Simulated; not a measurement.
# BaSi: distorted cells

Computed with DFT PBE, scalar-relativistic, plane waves, PAW.

Plane waves to 420 eV, a k mesh through Γ of 10×10×10 on the computed 4-atom cell and Gaussian smearing (0.10 eV); no spin polarisation.

Reference cell:

```yaml
crystal:
  lattice:
    - [2.47550, -5.89350, 0.00000]
    - [2.47550, 5.89350, 0.00000]
    - [0.00000, 0.00000, 4.01900]
  atoms:
    - { symbol: Ba, position: [0.14200, 0.85800, 0.25000] }
    - { symbol: Ba, position: [0.85800, 0.14200, 0.75000] }
    - { symbol: Si, position: [0.44200, 0.55800, 0.25000] }
    - { symbol: Si, position: [0.55800, 0.44200, 0.75000] }
```

Each variant moves atoms of this cell by the vectors given, if any (Å), and then applies a symmetric strain (tensor components, Cartesian axes). The reference cell isn't relaxed at this level. Energies are per atom at zero smearing, counted from the lowest variant. Pressure is positive in compression.

1. strain (xx yy zz yz xz xy, %) -2.10 1.22 0.58 0.00 0.00 0.00; moves: Ba1 (0.000, -0.071, 0.000); Ba2 (0.000, 0.071, 0.000); Si3 (0.000, 0.200, 0.000); Si4 (0.000, -0.200, 0.000)
2. strain (xx yy zz yz xz xy, %) 0.17 -0.46 -1.65 0.00 0.00 0.00; moves: Ba1 (0.000, 0.085, 0.066); Ba2 (0.000, -0.085, 0.066); Si3 (0.000, -0.064, -0.066); Si4 (0.000, 0.064, -0.066)
3. strain (xx yy zz yz xz xy, %) 3.11 7.75 0.38 0.00 0.00 0.00; moves: Ba1 (0.000, 0.039, 0.000); Ba2 (0.000, -0.039, 0.000); Si3 (0.000, -0.075, 0.000); Si4 (0.000, 0.075, 0.000)

| result | ΔE (meV/atom) | P (GPa) | largest force (eV/Å) |
| --- | --- | --- | --- |
| A | 0.0 | -0.49 | 0.62 |
| B | 115.3 | 2.76 | 2.03 |
| C | 57.8 | 5.52 | 1.19 |

Q: Which variant gave which result?

A: A is 3, B is 1, C is 2. The pressure falls as the cell grows: from the smallest volume to the largest the variants are 2, 1, 3.

Timing: 3 timed runs behind this (PBE single point; inputs of 4 atoms) took 20 to 28 s of wall time each, on one thread (processor not recorded). Launch command: `dft run input.yaml --threads 1 --pin off --max-ram 1331MiB --backend cpu --events-out ev --progress --plain --runs-dir out`. The program was a development build.
